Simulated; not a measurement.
Wires are cut from relaxed bulk InP (P6_3mc, not its usual structure, 26.45 Å³/atom, gap on the mesh 0.50 eV); atoms and period are relaxed, and energies count from that bulk.

Theory: DFT PBE, scalar-relativistic, plane waves, PAW.

Cutoff 420 eV, Gaussian smearing of 0.05 eV, energies at zero smearing, symmetry of each start kept, collinear spin where a moment is listed.

```
                             start atoms k mesh excess energy (eV per host atom) line energy (eV/Å) period (Å) gap on the mesh (eV) highest filled level or Fermi level under vacuum (eV) size of the moment (μB per cell)
[001] wire, 14 host atoms a period     14   1×1×5                             0.490               1.021       6.715                  0.64                                                   4.98                              0.00
[001] wire, 20 host atoms a period     20   1×1×5                             0.338               1.002       6.736                  1.52                                                   5.42                              0.00
```

An odd mesh misses points on the zone edge, so a gap read on it can be too wide.

Each run keeps its start's symmetry and one magnetic start, so lower states can exist.

Cost: 2 runs of about 110 core-minutes in all, on Arm Neoverse V1 (shared hosts).